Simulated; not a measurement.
Input and command of a calculation (plane waves; scalar-relativistic PAW potentials unless the input names others):

```yaml
crystal:
  lattice:
    - [1.3750664356, 0.7938949767, 4.4726969029]
    - [-1.3750664356, 0.7938949767, 4.4726969029]
    - [0.0, -1.5877899534, 4.4726969029]
  atoms:
    - { symbol: Pd, position: [0.0, 0.0, 0.0] }
    - { symbol: Rh, position: [0.5, 0.5, 0.5] }
basis:
  ecutwfc: "58.8 Ry"
kpoints:
  mp_grid: { grid: [12, 12, 12] }
hamiltonian:
  xc: pbe
scf:
  occupations: { method: tetrahedron_uncorrected }
  lower_state_search: "off"
output:
  forces: true
  eigenvalues: true
  stress: true
```

```bash
dft run input.yaml --threads 1 --pin off --max-ram 2560MiB --backend cpu --events-out ev --progress --plain --runs-dir out
```

Abridged log:
```
Basis set: ecut = 800.01475563 eV, 1503 PW (Γ), FFT grids on a1−a3, a2−a3, a3, exchange–correlation on 54×54×90 points (8 copies of the dense FFT grid, shifted against one another)
Bands: 22, of which v1, the nominal top of the filled ones, is band 18 counted from 1 (17 counted from 0)
Symmetry: 12 space group operations
k-points: 189 of 1728
SCF iter   1: F=—  HF=-13375.528231 eV  |F-HF|=—  |Δ(HF+E_count)|=         —  Δρ=7.86e-3  dr2=1.73e-2  ethr=1.77e-3  ⟨swp⟩=6.0  Hψ=18514  notcnv=0
SCF iter   2: F=—  HF=-13375.528573 eV  |F-HF|=—  |Δ(HF+E_count)|=   3.43e-4  Δρ=5.62e-3  dr2=1.12e-2  ethr=4.96e-5  ⟨swp⟩=2.1  Hψ=7239  notcnv=0  defer=48
SCF iter   3: F=—  HF=-13375.527932 eV  |F-HF|=—  |Δ(HF+E_count)|=   6.41e-4  Δρ=2.35e-3  dr2=4.71e-4  ethr=3.20e-5  ⟨swp⟩=2.0  Hψ=4755  notcnv=0  defer=48
SCF iter   4: F=—  HF=-13375.527967 eV  |F-HF|=—  |Δ(HF+E_count)|=   3.50e-5  Δρ=4.85e-4  dr2=2.07e-5  ethr=1.35e-6  ⟨swp⟩=2.6  Hψ=6223  notcnv=0  defer=48
SCF iter   5: F=—  HF=-13375.527983 eV  |F-HF|=—  |Δ(HF+E_count)|=   1.64e-5  Δρ=1.24e-4  dr2=8.20e-6  ethr=5.93e-8  ⟨swp⟩=2.1  Hψ=6685  notcnv=0  defer=48
SCF iter   6: F=—  HF=-13375.527983 eV  |F-HF|=—  |Δ(HF+E_count)|=   4.56e-7  Δρ=3.26e-5  dr2=3.04e-7  ethr=2.34e-8  ⟨swp⟩=2.0  Hψ=4769  notcnv=0  defer=48
SCF iter   7: F=-13375.527983 eV  HF=-13375.527983 eV  |F-HF|=9.11e-9  |Δ(HF+E_count)|=   1.49e-8  Δρ=1.12e-5  dr2=1.89e-8  ethr=2.86e-10  ⟨swp⟩=4.3  Hψ=15187  notcnv=0
SCF 1 converged in 7 iterations: F = -13375.527983 eV  dr2 = 1.89e-8
SCF converged after 7 iterations
Free energy (F): -13375.527983 eV
Harris-Foulkes:  -13375.527983 eV  (|F-HF|=9.11e-9)
Internal energy: -13375.527892 eV  (E = F + TS)
E sigma→0 (E₀):  -13375.527983 eV
Entropy (-TS):   -0.000091 eV (-0.046 meV/atom)
Fermi energy:    20.347291 eV
--- Forces (eV/Å), atoms counted from 1 ---
  atom   1  Pd     0.00000000     0.00000000     0.00000000
  atom   2  Rh     0.00000000     0.00000000     0.00000000
--- Stress (GPa, compression-positive) ---
        0.225822       0.000000       0.000000
        0.000000       0.225822       0.000000
        0.000000       0.000000       0.479181
  P = ⅓ Tr σ = 0.3103 GPa (3.103 kbar)
```

Apart from outputs and empty bands, the input differs from a reference run on usual settings in scf.occupations.width: 0.15 → not typed; scf.occupations.method: "gaussian" → "tetrahedron_uncorrected"; basis.ecutwfc: 420 → "58.8 Ry"; scf.lower_state_search: not typed → "off". The reference, at the same geometry (not necessarily relaxed), gave pressure 0.13 GPa, largest force 0.000 eV/Å, no gap on the mesh. This run converged in 7 SCF iterations (reference: 7) with an energy at zero smearing 17.40 meV/atom above the reference's, pressure 0.31 GPa, largest force 0.000 eV/Å, no gap on the mesh.

Time: 24 s on 1 thread of Intel(R) Xeon(R) Processor @ 2.50GHz (Skylake/Cascade Lake), with other jobs on the host, peak memory 0.53 GiB.